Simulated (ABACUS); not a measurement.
TiPd:

```
CELL_PARAMETERS angstrom
3.18000 0.00000 0.00000
0.00000 3.18000 0.00000
0.00000 0.00000 3.18000
ATOMIC_POSITIONS crystal
Pd 0.00000 0.00000 0.00000
Ti 0.50000 0.50000 0.50000
```

```yaml
Program: ABACUS 3.10.1
Task: single point
Functional: PBEsol
Potentials_or_basis: PseudoDojo NC SR 0.4.1 PBEsol standard
Cutoff: 1143 eV
Density_cutoff: 4572 eV
Basis: plane waves
k_mesh: 8 × 8 × 8
Occupations: fermi-dirac, width 0.05 eV
Spin: no spin polarisation
```

On this cell: pressure -6.9 GPa; largest force zero by symmetry; band gap on the k mesh none (metal or under the smearing width).

The same run follows on a disturbed copy (atoms moved at random, drawn with an rms of 0.05 Å):

```
Pd Ti
1.0
     3.18000    0.00000    0.00000
     0.00000    3.18000    0.00000
     0.00000    0.00000    3.18000
Pd Ti
1 1
Direct
  0.98753 0.00347 0.00229
  0.51128 0.49984 0.50092
```

**Question.** What does the disturbed cell give?

**Answer.** The energy (extrapolated to zero smearing) moves by +4.1 meV/atom; pressure -6.6 GPa; largest force 0.212 eV/Å; band gap on the k mesh none (metal or under the smearing width).

Forces in eV/Å, atoms in the order of the input:
```
Pd   0.209 -0.032 -0.012
Ti  -0.209  0.032  0.012
```

Stress tensor (GPa, compression positive):
```
-6.72 -0.03 -0.01
-0.03 -6.58  0.00
-0.01  0.00 -6.58
```

Caveats: this set's palladium file may shift the pressure by some GPa.

Timing: of two timed runs behind this (PBEsol single point; inputs of 2 atoms), the shorter took 29 s of wall time and the longer 3.1 min, on 4 MPI ranks of AMD EPYC 7R43 (Zen 3). Launch command: `OMP_NUM_THREADS=1 mpirun -np 4 abacus > log`. The hosts were shared, so the times are rough.
